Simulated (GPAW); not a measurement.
Runs of GPAW 26.7.0 on Al3Cu. The structure is tetragonal, space group P4/mmm (No. 123). Conventional cell: a = 2.778 Å, b = 2.778 Å, c = 7.513 Å, α = 90.00°, β = 90.00°, γ = 90.00°. Around Cu (site symmetry 4/mmm) lie 8 Al at 2.60 Å and 4 Cu at 2.78 Å. Al (site symmetry 4mm) has 4 Cu at 2.60 Å and 8 Al at 2.78 to 2.85 Å as nearest neighbours. Al (site symmetry 4/mmm) has 12 Al at 2.78 to 2.85 Å as nearest neighbours. The cell comes from a database or a generator and needn't be the stable form of this composition.

```csv
level,gap on the mesh (eV),pressure (GPa),relaxed volume (Å³/atom),largest force (eV/Å)
PBEsol+D4,none,-0.1,(a),0.01
PBEsol,none,0.2,(b),0.01
PBEsol+D3(BJ)+ATM,none,0.0,14.27,-
PBEsol+D3,none,-0.1,14.37,0.01
PBEsol+D3(BJ),none,0.1,14.17,0.01
```

Alike in all rows: task relaxation of cell and atoms; potentials or basis PAW data sets generated in the run's folder for this functional, pw; no spin polarisation; cell relaxed; k mesh 8 × 8 × 3; cutoff (eV) 600; smearing fermi-dirac 0.05 eV.

Q: Estimate the missing entries.

A: (a) 14.45; (b) 14.75.

Caveats: with this Cu data set, volumes or pressures lay over 1.5 % or 2 GPa off other programs in two to four cells of ten; the real-space grid changes only in steps as the cell moves; pairwise dispersion overbinds metals, which lowers pressure and volume (some runs).

A gap of «none» marks a metal or a gap under the smearing width.

Time and hardware: 5 timed runs behind this (inputs of 4 atoms) took 1.9 to 2.5 min of wall time each (median 2.3 min), on one thread of Arm Neoverse V2. Among them: PBEsol cell relaxation, 1.9 min; PBEsol+D3(BJ) cell relaxation, 2.3 min; PBEsol+D3 cell relaxation, 2.3 min; PBEsol+D4 cell relaxation, 2.5 min. This isn't a like-for-like benchmark. The hosts were shared with other jobs, which can slow a run.
